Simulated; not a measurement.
# Gd2O3: relaxed-ion elastic tensor

Method: DFT PBE, scalar-relativistic, plane waves, PAW. Settings: 420 eV plane-wave cutoff, Γ-centred 6×6×4 mesh, Gaussian smearing of 0.02 eV. Collinear spin, site moments 6.8, 6.8, 0.0, 0.0, 0.0 μB.

Relaxed structure:
```
CELL_PARAMETERS angstrom
3.74098 0.00000 0.00000
-1.87049 3.23979 0.00000
0.00000 0.00000 5.96318
ATOMIC_POSITIONS crystal
Gd 0.66667 0.33333 0.75109
Gd 0.33333 0.66667 0.24891
O 0.00000 0.00000 0.00000
O 0.66667 0.33333 0.35474
O 0.33333 0.66667 0.64526
```

It was relaxed at this level from a Materials Project cell. The open f shell has no Hubbard U here.

(1) Give the relaxed-ion elastic constants (GPa, Voigt order xx yy zz yz xz xy, on the Cartesian axes of the cell above).

(2) Is the crystal stable against homogeneous strain?

(3) And the moduli of a polycrystal (Hill averages)?

Results:

(1)
C11 = 225.2, C12 = 130.3, C13 = 89.0, C14 = 44.5, C22 = 225.2, C23 = 89.0, C24 = -44.5, C33 = 159.3, C44 = 68.1, C55 = 68.1, C56 = 44.5, C66 = 47.5 GPa; the others vanish.

(2) Yes: the least eigenvalue of the tensor is 12.1 GPa.

(3) B = 132 GPa, G = 41 GPa, E = 111 GPa, ν = 0.36.

Cost: the PBE elastic-constant run behind this (5 atoms in its input) took 2.1 min on one thread of AMD EPYC 9R45 (Zen 5), with a peak memory of 0.63 GiB. Launch command: `dft run input.yaml --threads 1 --pin off --max-ram 2560MiB --backend cpu --events-out ev --progress --plain --runs-dir out`. The host was shared, and the program was a development build.
